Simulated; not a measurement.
**AgAu: band structure with PBEsol**

The system is AgAu.

```xyz
2
Lattice="2.9352 0.0000 0.0000 -1.4676 2.5419 0.0000 0.0000 0.0000 4.6969" Properties=species:S:1:pos:R:3 pbc="T T T"
Au    1.4676    0.8473    0.0000
Ag    0.0000    0.0000    2.3485
```

The cell comes from a database or a generator and needn't be the stable form of this composition.

```json
{
  "Program": "unnamed code",
  "Task": "band structure",
  "Functional": "PBEsol",
  "Potentials or basis": "built-in PAW",
  "Cutoff": "420 eV (not typed: the program's choice for these potentials)",
  "k mesh": "10 × 10 × 6",
  "Occupations": "fermi-dirac, width 0.05 eV",
  "Spin": "spin-orbit coupling, no magnetisation",
  "Path": "[[\"G\", \"M\", \"K\", \"G\", \"A\", \"L\", \"H\", \"A\"], [\"L\", \"M\"], [\"K\", \"H\"]]",
  "Points for each segment of the path": "14"
}
```

```json
{
  "Pressure": "-5.8 GPa",
  "Band gap on the k mesh": "none (metal or under the smearing width)"
}
```

Stress tensor (GPa, compression positive):
```
-6.51  0.00  0.00
 0.00 -6.51  0.00
 0.00  0.00 -4.43
```

Levels at the corners of the path, in eV from the Fermi level:
| point | band 34 | band 35 | band 36 | band 37 | band 38 | band 39 | band 40 | band 41 |
| --- | --- | --- | --- | --- | --- | --- | --- | --- |
| Γ | -3.51 | -2.64 | -2.64 | -2.01 | -2.01 | -0.48 | -0.48 | 3.62 |
| M | -2.23 | -1.62 | -1.62 | 0.10 | 0.10 | 1.43 | 1.43 | 6.18 |
| K | -2.34 | -2.26 | -2.24 | 1.84 | 1.86 | 3.15 | 3.21 | 3.30 |
| Γ | -3.51 | -2.64 | -2.64 | -2.01 | -2.01 | -0.48 | -0.48 | 3.62 |
| A | -3.09 | -2.90 | -2.90 | -2.65 | -2.65 | -2.17 | -2.17 | 10.99 |
| L | -2.27 | -1.62 | -1.62 | 0.30 | 0.30 | 0.83 | 0.83 | 3.38 |
| H | -2.46 | -2.15 | -2.14 | 3.61 | 3.63 | 3.68 | 3.78 | 4.39 |
| A | -3.09 | -2.90 | -2.90 | -2.65 | -2.65 | -2.17 | -2.17 | 10.99 |
| L | -2.27 | -1.62 | -1.62 | 0.30 | 0.30 | 0.83 | 0.83 | 3.38 |
| M | -2.23 | -1.62 | -1.62 | 0.10 | 0.10 | 1.43 | 1.43 | 6.18 |
| K | -2.34 | -2.26 | -2.24 | 1.84 | 1.86 | 3.15 | 3.21 | 3.30 |
| H | -2.46 | -2.15 | -2.14 | 3.61 | 3.63 | 3.68 | 3.78 | 4.39 |

Wall time 32 s on 2 threads of Arm Neoverse V1, on a shared host, peak memory 0.55 GiB.

Caveat: the PAW data sets come from PBE, with cores solved anew for the run's functional, which leaves a small shift of forces and pressure.
